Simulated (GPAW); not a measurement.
Runs of GPAW 26.7.0 on Al2Cu (Khatyrkite). The structure is tetragonal, space group I4/mcm (No. 140). The conventional cell has a = 6.067 Å, b = 6.067 Å, c = 4.877 Å, α = 90.00°, β = 90.00°, γ = 90.00°. Around Cu (site symmetry 422) lie 2 Cu at 2.44 Å and 8 Al at 2.59 Å. Around Al (site symmetry m2m) lie 4 Cu at 2.59 Å and 3 Al at 2.71 to 2.90 Å. 

```tsv
task	level	potentials or basis	cell	k mesh	optimizer	fmax	max steps	convergence	band path	gap on the mesh (eV)	pressure (GPa)	relaxed volume (Å³/atom)
relaxation of cell and atoms	PBEsol+D3	PAW data sets generated in the run's folder for this functional, pw	relaxed	5 × 5 × 5	BFGS	0.02 eV/Å	60	density=1e-05 forces=0.0001	-	none	0.1	13.98
band structure	LDA	the program's PAW data sets (release 1.2.1) made for this functional, pw	as given	6 × 6 × 6	-	-	-	-	GXMGZPNZ1M,XP	-	-6.1	-
relaxation of cell and atoms	PBEsol	PAW data sets generated in the run's folder for this functional, pw	relaxed	5 × 5 × 5	BFGS	0.02 eV/Å	60	density=1e-05 forces=0.0001	-	none	0.2	(b)
relaxation of cell and atoms	PBEsol+D3(BJ)	PAW data sets generated in the run's folder for this functional, pw	relaxed	5 × 5 × 5	BFGS	0.02 eV/Å	60	density=1e-05 forces=0.0001	-	none	0.1	(a)
relaxation of cell and atoms	PBEsol+D3(BJ)+ATM	PAW data sets generated in the run's folder for this functional, pw	relaxed	5 × 5 × 5	BFGS	0.02 eV/Å	60	density=1e-05 forces=0.0001	-	none	0.2	14.02
```

Alike in all rows: no spin polarisation; cutoff (eV) 600; smearing fermi-dirac 0.05 eV.

Question: Estimate the missing entries.

Answer: (a) 13.95; (b) 14.49.

Caveats: with this Cu data set, volumes or pressures lay over 1.5 % or 2 GPa off other programs in two to four cells of ten; the real-space grid changes only in steps as the cell moves (some runs); pairwise dispersion overbinds metals, which lowers pressure and volume (some runs).

A k mesh can miss the band edges.

A gap of «none» marks a metal or a gap under the smearing width.

Not every run made on this cell is shown here.

Cost: 5 timed runs behind this (inputs of 6 atoms) took 4.3 to 6.3 min of wall time each (median 5.9 min), on one thread of Arm Neoverse V1 or Arm Neoverse V2. For example: LDA band structure, 4.3 min; PBEsol+D3(BJ) cell relaxation, 5.8 min; PBEsol cell relaxation, 6.1 min; PBEsol+D3 cell relaxation, 6.3 min. Each time covers all that its run computed. The hosts were shared with other jobs, which can slow a run.
